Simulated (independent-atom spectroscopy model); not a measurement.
Simulated microprobe data: single-scattering Monte Carlo (8000 tracks, Dirac elastic cross sections, Joy-Luo stopping), k-ratios against notional pure-element standards, absorption on the way out, no fluorescence or Coster-Kronig feeding. H to Be give no line.

Problem. At 15 keV and take-off angle 40° a compound of density 9.269 g/cm³ gives the k-ratios Sm Lα 0.418, Bi Mα 0.506. It holds only these elements. What is its simplest formula?

Solution. The composition follows by iterating the matrix correction: SmBi, with mass fractions Sm 41.8 %, Bi 58.2 %. The matrix corrections, mass fraction over k-ratio, are Sm 1.00, Bi 1.15; the escaping fractions of the generated X-rays are Sm 0.91, Bi 0.71.

Run: 0.63 s of CPU time on 1 thread of Intel(R) Xeon(R) Processor @ 2.60GHz (shared host), peak memory 0.87 GiB. The time includes the standards where they had not yet been cached.
